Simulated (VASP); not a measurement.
# TaP (I4_1md) in VASP: notebook

Runs on TaP. Level: PBEsol. Tasks: single point.

All numbers are computed with VASP 6.6.1; they aren't measurements. Logs are shortened: lines on timing, memory, paths and dates and some standing lists are left out, and cuts for length are marked.

## (1) Starting point

The structure is tetragonal, space group I4_1md (No. 109). Conventional cell: a = 3.325 Å, b = 3.325 Å, c = 11.401 Å, α = 90.00°, β = 90.00°, γ = 90.00°. Ta (site symmetry 2mm) has 6 P at 2.53 to 2.54 Å as nearest neighbours. P (site symmetry 2mm) is surrounded by 6 Ta at 2.53 to 2.54 Å.

The cell is a database's computed one.

## (2) Single point, PBEsol

INCAR reads:

```
PREC     = Accurate       # precision mode
ENCUT    = 350            # plane-wave cutoff, eV
EDIFF    = 1E-7           # SCF threshold, eV
ISMEAR   = 0              # smearing method
SIGMA    = 0.1            # smearing width, eV
LREAL    = False          # projectors in reciprocal space
LASPH    = True           # aspherical terms in the spheres
NELM     = 100            # most SCF steps
ALGO     = Fast           # electronic algorithm
ISIF     = 2              # what is computed and relaxed
LWAVE    = False          # write WAVECAR
LCHARG   = False          # write CHGCAR
GGA      = PS             # functional
NBANDS   = 24             # bands
```

KPOINTS reads:

```
Automatic mesh
0
Gamma
  12 12 12
```

POSCAR reads:

```
TaP
1.0
   -1.6624996000      1.6624996000      5.7006965200
    1.6624996000     -1.6624996000      5.7006965200
    1.6624996000      1.6624996000     -5.7006965200
Ta P
2 2
Direct
    0.7495844200      0.2495844200      0.5000000000
    0.9995844200      0.9995844200      0.0000000000
    0.1664175700      0.6664175700      0.5000000000
    0.4164175700      0.4164175700      0.0000000000
```

Potentials or basis: VASP PAW PBE potentials, release 64 (Ta_pv, P).

On the command line:

```console
> cat potpaw_PBE.64/Ta_pv/POTCAR potpaw_PBE.64/P/POTCAR > POTCAR
> mpirun -np 1 vasp_std > vasp.out
```

OUTCAR:

```text
PREC = Accurate
   ENCUT = 350
   EDIFF = 1E-7
   ISMEAR = 0
   LREAL = False
   LASPH = True
   NELM = 100
   ISIF = 2
   GGA = PS

 ion  position               nearest neighbor table
   1  0.750  0.250  0.500-   4 2.53   4 2.53   3 2.54   3 2.54   3 2.54   3 2.54   2 3.30   2 3.30
                             2 3.30   2 3.30
   2  1.000  1.000  0.000-   3 2.53   3 2.53   4 2.54   4 2.54   4 2.54   4 2.54   1 3.30   1 3.30
                             1 3.30   1 3.30
   3  0.166  0.666  0.500-   2 2.53   2 2.53   1 2.54   1 2.54   1 2.54   1 2.54
   4  0.416  0.416  0.000-   1 2.53   1 2.53   2 2.54   2 2.54   2 2.54   2 2.54

  LATTYP: Found a body centered tetragonal cell.
 ALAT       =     3.3249992000
 C/A-ratio  =     3.4289912130

  Lattice vectors:

 A1 = (  -1.6624996000,   1.6624996000,   5.7006965200)
 A2 = (   1.6624996000,  -1.6624996000,   5.7006965200)
 A3 = (   1.6624996000,   1.6624996000,  -5.7006965200)

Analysis of symmetry for initial positions (statically):
=====================================================================
 Subroutine PRICEL returns:
 Original cell was already a primitive cell.

 Routine SETGRP: Setting up the symmetry group for a
 body centered tetragonal supercell.

 Subroutine GETGRP returns: Found  8 space group operations
 (whereof  4 operations were pure point group operations)
 out of a pool of 16 trial point group operations.

The static configuration has the point symmetry C_2v.
 The point group associated with its full space group is C_4v.

Analysis of symmetry for dynamics (positions and initial velocities):
=====================================================================
 Subroutine PRICEL returns:
 Original cell was already a primitive cell.

 Routine SETGRP: Setting up the symmetry group for a
 body centered tetragonal supercell.

 Subroutine GETGRP returns: Found  8 space group operations
 (whereof  4 operations were pure point group operations)
 out of a pool of 16 trial point group operations.

The dynamic configuration has the point symmetry C_2v.
 The point group associated with its full space group is C_4v.

 Subroutine INISYM returns: Found  8 space group operations
 (whereof  4 operations are pure point group operations),
 and found     1 'primitive' translations

----------------------------------------------------------------------------------------

[... 96 lines left out ...]
   EDIFF  = 0.1E-06   stopping-criterion for ELM
   LREAL  =      F    real-space projection
   EDIFFG = 0.1E-05   stopping-criterion for IOM
   NSW    =      0    number of steps for IOM
   IBRION =     -1    ionic relax: 0-MD 1-quasi-New 2-CG
   NFREE  =      0    steps in history (QN), initial steepest desc. (CG)
   ISIF   =      2    stress and relaxation
   ISYM   =      2    0-nonsym 1-usesym 2-fastsym
   POTIM  = 0.5000    time-step for ionic-motion
   TEBEG  =    0.0;   TEEND  =   0.0 temperature during run
   PSTRESS=    0.0 pullay stress
   NELECT =      32.0000    total number of electrons
   NUPDOWN=      -1.0000    fix difference up-down
   EMIN   =  10.00;   EMAX   =-10.00  energy-range for DOS
   EFERMI =   0.00;   METHOD = LEGACY
   ISMEAR =     0;   SIGMA  =   0.10  broadening in eV -4-tet -1-fermi 0-gaus
   EFERMI_NEDOS =   21; number of points for ismear=-14 and -15
   IALGO  =     68    algorithm
   IMIX   =      4    mixing-type and parameters
     AMIX     =   0.40;   BMIX     =  1.00
     AMIX_MAG =   1.60;   BMIX_MAG =  1.00
  volume/ion in A,a.u.               =      15.76       106.33
  Fermi-wavevector in a.u.,A,eV,Ry     =   1.306034  2.468046 23.207795  1.705725
  Thomas-Fermi vector in A             =   2.436863
   LORBIT       =      0    0 simple, 1 ext, 2 COOP (PROOUT), +10 PAW based schemes
   GGA     = PS    functional components
   LHFCALC =     F    Hartree Fock is set to
   AEXX    =    0.0000 exact exchange contribution
   IVDW    =     0    specifies the selected vdW correction
   LEPSILON=     F    determine dielectric tensor
   LRPA    =     F    only Hartree local field effects (RPA)
 non-spin polarized calculation
 RMM-DIIS sequential band-by-band and
 Gauss-broadening in eV      SIGMA  =   0.10
  energy-cutoff  :      350.00
  volume of cell :       63.02
 maximum number of plane-waves:       951
 NGX is ok and might be reduce to    40
   NGX = 19   NGY = 19   NGZ = 19

 number of electron      32.0000001 magnetization

 Free energy of the ion-electron system (eV)
  ---------------------------------------------------
  ext. energy  EPLUGINS =         0.00000000
  ---------------------------------------------------
  free energy    TOTEN  =       -40.69697193 eV

  energy without entropy =      -40.69494923  energy(sigma->0) =      -40.69596058

 E-fermi :   7.7327     XC(G=0): -12.2543

 val. band max:        7.7267633683   @ k =  -0.2500   0.2500   0.2500
 cond. band min:       7.7459135790   @ k =  -0.0833   0.5000   0.0833
 fundamental gap:      0.0191502107
 Fermi energy:         7.7327029698

 k-point     1 :       0.0000    0.0000    0.0000
  band No.  band energies     occupation
      1     -26.9518      2.00000
      2     -26.8081      2.00000
      3     -26.8081      2.00000
      4     -26.6606      2.00000
      5     -26.6606      2.00000
      6     -26.6214      2.00000
[... 637 lines left out ...]
     23      12.5507      0.00000
     24      14.2424      0.00000

 [... further k-points ...]

------------------------ aborting loop because EDIFF is reached ----------------------------------------

  FORCE on cell =-STRESS in cart. coord.  units (eV):
  Direction    XX          YY          ZZ          XY          YZ          ZX
  --------------------------------------------------------------------------------------
  -------------------------------------------------------------------------------------
  Total       -1.5067601     -1.5067601     -1.7040919      0.0000000      0.0000000      0.0000000
  in kB      -38.3039613    -38.3039613    -43.3204129      0.0000000      0.0000000      0.0000000
  external PRESSURE =     -39.9761118 kB  Pullay stress =       0.0000000 kB

 VOLUME and BASIS-vectors are now :
 -----------------------------------------------------------------------------
  energy-cutoff  :      350.00
  volume of cell :       63.02
      direct lattice vectors                 reciprocal lattice vectors
    -1.662499600  1.662499600  5.700696520     0.000000000  0.300751952  0.087708581
     1.662499600 -1.662499600  5.700696520     0.300751952  0.000000000  0.087708581
     1.662499600  1.662499600 -5.700696520     0.300751952  0.300751952  0.000000000

 POSITION                                       TOTAL-FORCE (eV/Angst)
 -----------------------------------------------------------------------------------
      0.00000      1.66250      2.84561         0.000000      0.000000     -0.012710
      0.00000      0.00000     11.39665         0.000000      0.000000     -0.012710
      1.66250      0.00000      1.89739        -0.000000     -0.000000      0.012710
      0.00000      0.00000      4.74774        -0.000000     -0.000000      0.012710
 -----------------------------------------------------------------------------------
    total drift:                                0.000000      0.000000     -0.000020

  FREE ENERGIE OF THE ION-ELECTRON SYSTEM (eV)
  ---------------------------------------------------
  free  energy   TOTEN  =       -40.6969719294 eV

  energy  without entropy=      -40.6949492284  energy(sigma->0) =      -40.69596058
```

OSZICAR:

```text
N       E                     dE             d eps       ncg     rms          rms(c)
DAV:   1     0.187467827831E+03    0.18747E+03   -0.13181E+04  8080   0.967E+02
DAV:   2    -0.353431232510E+02   -0.22281E+03   -0.21337E+03  9240   0.298E+02
DAV:   3    -0.426771417752E+02   -0.73340E+01   -0.72008E+01 10288   0.523E+01
DAV:   4    -0.427745991413E+02   -0.97457E-01   -0.97357E-01  9136   0.634E+00
[... 19 lines left out ...]
RMM:  24    -0.406969739728E+02   -0.19987E-05   -0.46204E-06 12558   0.915E-03    0.142E-02
RMM:  25    -0.406969725181E+02    0.14547E-05   -0.82125E-07  8098   0.464E-03    0.102E-02
RMM:  26    -0.406969717242E+02    0.79391E-06   -0.25461E-06 11967   0.679E-03    0.447E-03
RMM:  27    -0.406969718493E+02   -0.12515E-06   -0.86132E-08  5583   0.168E-03    0.485E-03
RMM:  28    -0.406969719294E+02   -0.80061E-07   -0.26170E-08  4718   0.797E-04
   1 F= -.40696972E+02 E0= -.40695961E+02  d E =-.202270E-02
```

stdout:

```text
POSCAR found type information on POSCAR TaP
 POSCAR found :  2 types and       4 ions
 scaLAPACK will be used
 -----------------------------------------------------------------------------
|                                                                             |
|                                                                             |
|     You enforced a specific xc type in the INCAR file but a different       |
|     I HOPE YOU KNOW WHAT YOU ARE DOING!                                     |
|                                                                             |
 -----------------------------------------------------------------------------

 LDA part: xc-table for (Slater+PW92), standard interpolation
 POSCAR, INCAR and KPOINTS ok, starting setup
 FFT: planning ... GRIDC
 FFT: planning ... GRID_SOFT
 FFT: planning ... GRID
 WAVECAR not read
 entering main loop
WARNING in EDDRMM: call to ZHEGV failed, returncode =   8  4     24
WARNING in EDDRMM: call to ZHEGV failed, returncode =   8  4     24
WARNING in EDDRMM: call to ZHEGV failed, returncode =   6  3     24
```

It took 6.7 min on 1 thread of Intel Xeon 6975P-C (Granite Rapids), shared host; peak memory 0.33 GiB.

What came out:

```yaml
Free_energy: -40.6970 eV
Pressure: -4.0 GPa
Largest_force: 0.013 eV/Å
Band_gap_on_the_k_mesh: none (metal or under the smearing width)
```

Forces in eV/Å, atoms in the order of the input:
```
Ta   0.000  0.000 -0.013
Ta   0.000  0.000 -0.013
P    0.000  0.000  0.013
P    0.000  0.000  0.013
```

Levels at points of the mesh, in eV from the Fermi level:
```tsv
k point	band 12	band 13	band 14	band 15	band 16	band 17	band 18	band 19	band 20	band 21
(0.00, 0.00, 0.00)	-2.50	-2.49	-1.98	-1.60	-1.60	1.06	2.00	2.59	3.23	3.37
(0.50, 0.00, 0.00)	-3.49	-2.52	-2.37	-1.74	-0.26	0.14	1.52	2.56	3.05	3.70
(0.50, 0.50, 0.00)	-5.14	-3.24	-3.24	-0.99	-0.99	3.47	3.47	3.65	3.65	4.32
(0.50, 0.50, 0.50)	-3.04	-2.97	-2.97	-0.86	-0.86	1.50	1.50	2.79	2.79	3.68
```

Caveat: the PAW data sets were made with another functional, which shifts forces and pressure a little.

## (3) Single point, PBEsol

INCAR, as its differences from that of step 2:

```diff
@@ -1,3 +1,3 @@
 PREC     = Accurate       # precision mode
-ENCUT    = 350            # plane-wave cutoff, eV
+ENCUT    = 400            # plane-wave cutoff, eV
 EDIFF    = 1E-7           # SCF threshold, eV
```

KPOINTS is that of step 2.

POSCAR is that of step 2.

Potentials or basis: VASP PAW PBE potentials, release 64 (Ta_pv, P).

On the command line:

```console
> cat potpaw_PBE.64/Ta_pv/POTCAR potpaw_PBE.64/P/POTCAR > POTCAR
> mpirun -np 1 vasp_std > vasp.out
```

Run time: 6.1 min. Hardware: 1 thread of Intel Xeon 6975P-C (Granite Rapids), shared host; peak memory 0.34 GiB.

The run converged. Its results:

* Free energy: -40.7007 eV
* Pressure: -3.9 GPa
* Largest force: 0.013 eV/Å
* Band gap on the k mesh: none (metal or under the smearing width)

Forces in eV/Å, atoms in the order of the input:
```
Ta   0.000  0.000 -0.013
Ta   0.000  0.000 -0.013
P    0.000  0.000  0.013
P    0.000  0.000  0.013
```

Stress tensor (GPa, compression positive):
```
-3.69  0.00  0.00
 0.00 -3.69  0.00
 0.00  0.00 -4.18
```

Levels at points of the mesh, in eV from the Fermi level:
```tsv
k point	band 13	band 14	band 15	band 16	band 17	band 18	band 19	band 20
(0.00, 0.00, 0.00)	-2.49	-1.98	-1.60	-1.60	1.06	2.00	2.59	3.23
(0.50, 0.00, 0.00)	-2.52	-2.37	-1.74	-0.26	0.14	1.52	2.56	3.05
(0.50, 0.50, 0.00)	-3.24	-3.24	-0.99	-0.99	3.47	3.47	3.65	3.65
(0.50, 0.50, 0.50)	-2.97	-2.97	-0.86	-0.86	1.50	1.50	2.79	2.79
```

Caveat: the PAW data sets were made with another functional, which shifts forces and pressure a little. The run has no spin-orbit coupling, so splittings on Ta are missing.

(Continued in part 2 of 3.)
